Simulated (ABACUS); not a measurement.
The system is SiRu.

```
Ru Si
1.0
     2.91612    0.00000    0.00000
     0.00000    2.91612    0.00000
     0.00000    0.00000    2.91612
Ru Si
1 1
Direct
  0.00000 0.00000 0.00000
  0.50000 0.50000 0.50000
```

The cell comes from a database or a generator and needn't be the stable form of this composition.

Base run:

| Property | Result |
| --- | --- |
| Program | ABACUS 3.10.1 |
| Functional | TPSS |
| Potentials or basis | SG15 ONCV 1.2 PBE |
| Cutoff | 1143 eV |
| Density cutoff | 4572 eV |
| Basis | plane waves |
| k mesh | 6 × 6 × 6 |
| Occupations | fermi-dirac, width 0.05 eV |
| Spin | no spin polarisation |

Its results: band gap on the k mesh none (metal or under the smearing width); pressure 3.3 GPa.

Problem. The run is repeated on the same cell with these changes: functional from TPSS to r2SCAN; cutoff from 1143 eV to 1320 eV; density cutoff from 4572 eV to 5279 eV. What comes out?

Solution. Band gap on the k mesh none (metal or under the smearing width); pressure 0.2 GPa.

Caveats: the potentials were made for another functional, which shifts forces and pressure.

Wall time of the runs with 2 atoms in the input: TPSS band structure, 14 s on 4 MPI ranks of Intel Xeon Platinum 8375C (Ice Lake); r2SCAN band structure, 39 s on 4 MPI ranks of Intel Xeon Platinum 8259CL (Skylake/Cascade Lake). Each time covers all that its run computed. The hosts were shared with other jobs.
